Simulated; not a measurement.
Take a crystal in which Hf has been replaced by Os on all its sites, with the cell rescaled by a rough guess (in some cases also distorted within its space group) and nothing relaxed:

```xyz
2
Lattice="2.9925 0.0000 0.0000 -1.4963 2.5916 0.0000 0.0000 0.0000 4.6827" Properties=species:S:1:pos:R:3 pbc="T T T"
Os    1.4963    0.8639    2.3414
Ti    0.0000    1.7277    0.0000
```

Computed with DFT PBEsol, scalar-relativistic, plane waves, PAW.

Cutoff 420 eV; k points 18×18×10 on the computed 2-atom cell (Γ-centred); Gaussian smearing, width 0.10 eV; no spin polarisation.

Question: Will this cell want to expand or contract, and how hard?

Answer: The pressure is -33.0 GPa (positive in compression), so the cell would contract.

Question: Is it a metal on this mesh?

Answer: Yes, a band crosses the Fermi level.

Question: What is its energy against the elements in their standard states?

Answer: +0.347 eV/atom at this unrelaxed geometry, with the elements in the same functional.

Spin-orbit coupling is left out, which matters for the bands of heavy elements.

Run times: 3 timed runs behind this (inputs of 2 atoms) took 3.2 to 11 s of wall time each, on 1 to 4 threads (processor not recorded). For example: PBEsol single point, 11 s on one thread. The program was a development build.
